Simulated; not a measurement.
# BaZn31O32: the cost of one run

Method: DFT PBE, scalar-relativistic, plane waves, PAW.

3 further runs of the same task are left out: 3 set aside as unsound or not needed.

### 1 The starting structure

The cell holds 64 atoms (BaO32Zn31): a = 10.164 Å, b = 10.164 Å, c = 10.164 Å, α = 99.62°, β = 112.05°, γ = 117.23°.

The coordinates of this cell stand in the input of its own run.

The host was relaxed before at PBE: a = 3.279 Å, b = 3.279 Å, c = 5.293 Å, α = 90.00°, β = 90.00°, γ = 120.00° (conventional cell), 12.325 Å³/atom.

Places, in fractions of the supercell: Ba in place of Zn at (0.334, 0.875, 0.708). The start keeps the symmetry of the ideal site.

Earlier runs gave the host's free energy in this supercell, -124379.099 eV, its gap, 0.74 eV.

### 2 Charge 0, atoms relaxed

Contents of input.yaml:

```yaml
crystal:
  lattice:
    - [8.1984686075, 2.8400328344, 5.2931776513]
    - [-8.1984686075, -2.8400328344, 5.2931776513]
    - [1.6396937214, -8.5200985035, -5.2931776513]
  atoms:
    - { symbol: Ba, position: [0.3336344326, 0.8753010993, 0.7083333333] }
    - { symbol: Zn, position: [0.5836344326, 0.7503010993, 0.8333333333] }
    - { symbol: Zn, position: [0.3336344326, 0.6253010993, 0.4583333333] }
    - { symbol: Zn, position: [0.5836344326, 0.0003010993, 0.0833333333] }
    - { symbol: Zn, position: [0.5836344326, 0.5003010993, 0.5833333333] }
    - { symbol: Zn, position: [0.0836344326, 0.0003010993, 0.5833333333] }
    - { symbol: Zn, position: [0.3336344326, 0.3753010993, 0.2083333333] }
    - { symbol: Zn, position: [0.8336344326, 0.8753010993, 0.2083333333] }
    - { symbol: Zn, position: [0.8336344326, 0.3753010993, 0.7083333333] }
    - { symbol: Zn, position: [0.5836344326, 0.2503010993, 0.3333333333] }
    - { symbol: Zn, position: [0.0836344326, 0.7503010993, 0.3333333333] }
    - { symbol: Zn, position: [0.3336344326, 0.1253010993, 0.9583333333] }
    - { symbol: Zn, position: [0.8336344326, 0.6253010993, 0.9583333333] }
    - { symbol: Zn, position: [0.0836344326, 0.2503010993, 0.8333333333] }
    - { symbol: Zn, position: [0.8336344326, 0.1253010993, 0.4583333333] }
    - { symbol: Zn, position: [0.0836344326, 0.5003010993, 0.0833333333] }
    - { symbol: Zn, position: [0.916967766, 0.6253010993, 0.5416666667] }
    - { symbol: Zn, position: [0.166967766, 0.5003010993, 0.6666666667] }
    - { symbol: Zn, position: [0.916967766, 0.3753010993, 0.2916666667] }
    - { symbol: Zn, position: [0.166967766, 0.7503010993, 0.9166666667] }
    - { symbol: Zn, position: [0.166967766, 0.2503010993, 0.4166666667] }
    - { symbol: Zn, position: [0.666967766, 0.7503010993, 0.4166666667] }
    - { symbol: Zn, position: [0.916967766, 0.1253010993, 0.0416666667] }
    - { symbol: Zn, position: [0.416967766, 0.6253010993, 0.0416666667] }
    - { symbol: Zn, position: [0.416967766, 0.1253010993, 0.5416666667] }
    - { symbol: Zn, position: [0.166967766, 0.0003010993, 0.1666666667] }
    - { symbol: Zn, position: [0.666967766, 0.5003010993, 0.1666666667] }
    - { symbol: Zn, position: [0.916967766, 0.8753010993, 0.7916666667] }
    - { symbol: Zn, position: [0.416967766, 0.3753010993, 0.7916666667] }
    - { symbol: Zn, position: [0.666967766, 0.0003010993, 0.6666666667] }
    - { symbol: Zn, position: [0.416967766, 0.8753010993, 0.2916666667] }
    - { symbol: Zn, position: [0.666967766, 0.2503010993, 0.9166666667] }
    - { symbol: O, position: [0.523187234, 0.0648539007, 0.7083333333] }
    - { symbol: O, position: [0.773187234, 0.9398539007, 0.8333333333] }
    - { symbol: O, position: [0.523187234, 0.8148539007, 0.4583333333] }
    - { symbol: O, position: [0.773187234, 0.1898539007, 0.0833333333] }
    - { symbol: O, position: [0.773187234, 0.6898539007, 0.5833333333] }
    - { symbol: O, position: [0.273187234, 0.1898539007, 0.5833333333] }
    - { symbol: O, position: [0.523187234, 0.5648539007, 0.2083333333] }
    - { symbol: O, position: [0.023187234, 0.0648539007, 0.2083333333] }
    - { symbol: O, position: [0.023187234, 0.5648539007, 0.7083333333] }
    - { symbol: O, position: [0.773187234, 0.4398539007, 0.3333333333] }
    - { symbol: O, position: [0.273187234, 0.9398539007, 0.3333333333] }
    - { symbol: O, position: [0.523187234, 0.3148539007, 0.9583333333] }
    - { symbol: O, position: [0.023187234, 0.8148539007, 0.9583333333] }
    - { symbol: O, position: [0.273187234, 0.4398539007, 0.8333333333] }
    - { symbol: O, position: [0.023187234, 0.3148539007, 0.4583333333] }
    - { symbol: O, position: [0.273187234, 0.6898539007, 0.0833333333] }
    - { symbol: O, position: [0.1065205674, 0.8148539007, 0.5416666667] }
    - { symbol: O, position: [0.3565205674, 0.6898539007, 0.6666666667] }
    - { symbol: O, position: [0.1065205674, 0.5648539007, 0.2916666667] }
    - { symbol: O, position: [0.3565205674, 0.9398539007, 0.9166666667] }
    - { symbol: O, position: [0.3565205674, 0.4398539007, 0.4166666667] }
    - { symbol: O, position: [0.8565205674, 0.9398539007, 0.4166666667] }
    - { symbol: O, position: [0.1065205674, 0.3148539007, 0.0416666667] }
    - { symbol: O, position: [0.6065205674, 0.8148539007, 0.0416666667] }
    - { symbol: O, position: [0.6065205674, 0.3148539007, 0.5416666667] }
    - { symbol: O, position: [0.3565205674, 0.1898539007, 0.1666666667] }
    - { symbol: O, position: [0.8565205674, 0.6898539007, 0.1666666667] }
    - { symbol: O, position: [0.1065205674, 0.0648539007, 0.7916666667] }
    - { symbol: O, position: [0.6065205674, 0.5648539007, 0.7916666667] }
    - { symbol: O, position: [0.8565205674, 0.1898539007, 0.6666666667] }
    - { symbol: O, position: [0.6065205674, 0.0648539007, 0.2916666667] }
    - { symbol: O, position: [0.8565205674, 0.4398539007, 0.9166666667] }
  host:
    lattice:
      - [3.279387443, 0.0, 0.0]
      - [-1.6396937215, 2.8400328345, 0.0]
      - [0.0, 0.0, 5.2931776513]
    atoms:
      - { symbol: Zn, position: [0.6666666667, 0.3333333333, 0.5006021986] }
      - { symbol: Zn, position: [0.3333333333, 0.6666666667, 0.0006021986] }
      - { symbol: O, position: [0.6666666667, 0.3333333333, 0.8797078014] }
      - { symbol: O, position: [0.3333333333, 0.6666666667, 0.3797078014] }
basis:
  ecutwfc: 420
  xc_grid: 2
kpoints:
  mp_grid: { grid: [2, 2, 2], shift: [0.5, 0.5, 0.5] }
hamiltonian:
  xc: pbe
scf:
  occupations: { method: gaussian, width: 0.02 }
output:
  forces: true
  stress: false
  eigenvalues: true
  charged_corrections: { defect_position: [0.33363443, 0.8753011, 0.70833333] }
  write_density: true
  write_potential: true
  elf: true
  volumetric_format: npy
relax:
  adjacent_minimum: "off"
  f_tol: 0.03
  max_steps: 40
```

Started as:

```bash
> dft run input.yaml --threads 8 --pin off --max-ram 16384MiB --backend cpu --events-out ev --progress --plain --runs-dir out
```

**Question.** How long does this run take on 8 threads of Arm Neoverse V2, shared host, and how much memory does it need?

About 4.7 min, with a peak of 5.2 GiB.
